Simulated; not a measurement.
The system is EuMg2Sb2.

```
CELL_PARAMETERS angstrom
4.69500 0.00000 0.00000
-2.34750 4.06599 0.00000
0.00000 0.00000 7.72400
ATOMIC_POSITIONS crystal
Eu 0.00000 0.00000 0.00000
Sb 0.33333 0.66667 0.25290
Sb 0.66667 0.33333 0.74710
Mg 0.66667 0.33333 0.36920
Mg 0.33333 0.66667 0.63080
```

Base run:

```yaml
Program: an electronic-structure code
Functional: PBEsol
Potentials_or_basis: built-in PAW
Cutoff: "420 eV (not typed: the program's choice for these potentials)"
k_mesh: 7 × 7 × 4
Occupations: fermi-dirac, width 0.05 eV
Spin: no spin polarisation
```

Its results: band gap on the k mesh none (metal or under the smearing width); pressure -2.6 GPa; largest force 0.391 eV/Å.

The run is repeated on the same cell with these changes: spin from no spin polarisation to collinear spin, random start. What comes out?

Band gap on the k mesh none (metal or under the smearing width); pressure -1.3 GPa; net moment 7.00 μB per cell; site moments Eu +6.85; Sb -0.02; Mg -0.00 μB; largest force 0.191 eV/Å.

Caveats: without U or exact exchange the f levels are misplaced, which can close gaps and shift moments and volumes; the PAW data sets come from PBE, with cores solved anew for the run's functional, which leaves a small shift of forces and pressure; spin-orbit coupling is left out, which moves the levels of the heavy elements (some runs); a cell with one magnetic atom can't hold antiferromagnetic order, which such compounds often take (some runs).

Time and hardware: of two timed runs behind this (PBEsol single point; inputs of 5 atoms), the shorter took 7.8 s of wall time and the longer 25 s, on 2 threads of Arm Neoverse V1. Launch command: `dft run input.yaml --threads 2 --pin off --max-ram 5632MiB --backend cpu --events-out ev --progress --plain --runs-dir out`. The hosts were shared with other jobs. The program was a development build.
